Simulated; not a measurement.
An input and the part of its output that reports the observables at the nuclei.

The cell is a computed structure from the Materials Project (it need not be an observed phase), taken as it stands.

```yaml
crystal:
  lattice:
    - [3.205336, -7.542761, 0.0]
    - [3.205336, 7.542761, 0.0]
    - [-2.365767, 0.0, 5.256329]
  atoms:
    - { symbol: Ca, position: [0.670079, 0.329921, 0.75] }
    - { symbol: Ca, position: [0.329921, 0.670079, 0.25] }
    - { symbol: H, position: [0.752543, 0.739193, 0.090011] }
    - { symbol: H, position: [0.260807, 0.247457, 0.409989] }
    - { symbol: H, position: [0.247457, 0.260807, 0.909989] }
    - { symbol: H, position: [0.739193, 0.752543, 0.590011] }
    - { symbol: H, position: [0.159956, 0.340051, 0.742351] }
    - { symbol: H, position: [0.659949, 0.840044, 0.757649] }
    - { symbol: H, position: [0.840044, 0.659949, 0.257649] }
    - { symbol: H, position: [0.340051, 0.159956, 0.242351] }
    - { symbol: S, position: [0.171449, 0.828551, 0.75] }
    - { symbol: S, position: [0.828551, 0.171449, 0.25] }
    - { symbol: O, position: [0.917963, 0.687072, 0.584205] }
    - { symbol: O, position: [0.686491, 0.141703, 0.404751] }
    - { symbol: O, position: [0.313509, 0.858297, 0.595249] }
    - { symbol: O, position: [0.141703, 0.686491, 0.904751] }
    - { symbol: O, position: [0.637258, 0.777217, 0.580902] }
    - { symbol: O, position: [0.222783, 0.362742, 0.919098] }
    - { symbol: O, position: [0.362742, 0.222783, 0.419098] }
    - { symbol: O, position: [0.777217, 0.637258, 0.080902] }
    - { symbol: O, position: [0.082037, 0.312928, 0.415795] }
    - { symbol: O, position: [0.687072, 0.917963, 0.084205] }
    - { symbol: O, position: [0.858297, 0.313509, 0.095249] }
    - { symbol: O, position: [0.312928, 0.082037, 0.915795] }
kpoints:
  mp_grid: { grid: [4, 4, 4] }
scf:
  occupations: { method: fermi_dirac, width: 0.02 }
hamiltonian:
  xc: r2scan
  pseudopotentials: { kind: paw }
output:
  forces: true
  stress: true
  populations: true
  efg:
    quadrupole_moments_barn: { Ca: -0.0408, H: 0.00285783, S: -0.0694, O: -0.02558 }
    contact_densities: true
```

```sh
dft run input.yaml --threads 1 --pin off --max-ram 2560MiB --backend cpu --events-out ev --progress --plain --runs-dir out
```

Of the output, the block on the nuclei alone is shown; the set-up, the SCF iterations, energies, forces and stress are cut. One atom of each set with nearly equal values is shown.

```
--- PAW observables at the nuclei: V_zz in 10²¹ V/m², potentials from the cell's mean, atoms counted from 1 ---
  atom   1  Ca V_zz =    -1.974029   η = 0.7997   by run symmetry: allowed   C_q = +1.9475 MHz
            electrostatic potential = -2210.159153 V   contact ρ = 41202.619972 e/Å³
  atom   3  H  V_zz =    +3.492818   η = 0.1437   by run symmetry: allowed   C_q = +0.2414 MHz
            electrostatic potential = -35.925784 V   contact ρ = 2.826586 e/Å³
  atom   7  H  V_zz =    +3.276045   η = 0.1528   by run symmetry: allowed   C_q = +0.2264 MHz
            electrostatic potential = -35.962496 V   contact ρ = 2.781592 e/Å³
  atom  11  S  V_zz =    +0.249004   η = 0.4333   by run symmetry: allowed   C_q = -0.4178 MHz
            electrostatic potential = -1621.639055 V   contact ρ = 19725.361422 e/Å³
  atom  13  O  V_zz =   +13.853202   η = 0.0493   by run symmetry: allowed   C_q = -8.5685 MHz
            electrostatic potential = -617.944014 V   contact ρ = 2153.028592 e/Å³
  atom  14  O  V_zz =   +13.886591   η = 0.0831   by run symmetry: allowed   C_q = -8.5892 MHz
            electrostatic potential = -617.941448 V   contact ρ = 2152.415944 e/Å³
  atom  17  O  V_zz =   -14.994147   η = 0.7370   by run symmetry: allowed   C_q = +9.2742 MHz
            electrostatic potential = -617.700004 V   contact ρ = 2149.108854 e/Å³
```

The run took 81 s of wall time (81 s of CPU time) and 1.4 GiB at its peak, on 1 thread of Arm Neoverse V2 (aarch64; 8 cores open to the job, memory cap 2.5 GiB, no GPU), a shared host with a load of 0.5 a core.

The largest force is 0.6 eV/Å, so the atoms aren't at the calculated equilibrium and relaxing them would move these values. The lattice is static: at room temperature water may turn and average the couplings of its hydrogen.
